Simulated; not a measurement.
Input and command of a calculation (plane waves; scalar-relativistic PAW potentials unless the input names others):

```yaml
crystal:
  lattice:
    - [4.8119826442, 0.0, 0.0]
    - [0.0, 4.8119826442, 0.0]
    - [0.0, 0.0, 4.8119826442]
  atoms:
    - { symbol: Ag, position: [0.25, 0.25, 0.25] }
    - { symbol: Ag, position: [0.25, 0.75, 0.75] }
    - { symbol: Ag, position: [0.75, 0.75, 0.25] }
    - { symbol: Ag, position: [0.75, 0.25, 0.75] }
    - { symbol: O, position: [0.0, 0.0, 0.0] }
    - { symbol: O, position: [0.5, 0.5, 0.5] }
basis:
  ecutwfc: 500
kpoints:
  mp_grid: { grid: [8, 8, 8] }
hamiltonian:
  xc: PBE-sol
scf:
  occupations: { method: gaussian, width: 0.1 }
  max_iter: 75
output:
  forces: true
  eigenvalues: true
  stress: true
```

```bash
dft run input.yaml --threads 2 --pin off --max-ram 5120MiB --backend cpu --events-out ev --progress --plain --runs-dir out
```

Problem. Will this input run?

Solution. The program refuses it, because of an unknown functional (hamiltonian.xc: "r2scan" → "PBE-sol"; the functional meant is spelt pbesol). With the sound run's settings it is accepted.

Abridged log:
```
Error: YAML parse error: error: line 18 column 7: hamiltonian.xc: unknown variant `PBE-sol`, expected one of `lda`, `lda-pw`, `pw92`, `pbe`, `pbesol`, `rpbe`, `revpbe`, `blyp`, `pbe0`, `revpbe0`, `b3lyp`, `b3lyp5`, `hse06`, `wpbeh`, `hiss`, `lc_wpbe`, `cam_b3lyp`, `hf`, `r2scan`, `r2scanh`, `r2scan0`, `r2scan50`
  --> <input>:18:7
   |
16 |   mp_grid: { grid: [8, 8, 8] }
17 | hamiltonian:
18 |   xc: PBE-sol
   |       ^ hamiltonian.xc: unknown variant `PBE-sol`, expected one of `lda`, `lda-pw`, `pw92`, `pbe`, `pbesol`, `rpbe`, `revpbe`, `blyp`, `pbe0`, `revpbe0`, `b3lyp`, `b3lyp5`, `hse06`, `wpbeh`, `hiss`, `lc_wpbe`, `cam_b3lyp`, `hf`, `r2scan`, `r2scanh`, `r2scan0`, `r2scan50`
19 | scf:
20 |   occupations: { method: gaussian, width: 0.1 }
   |
```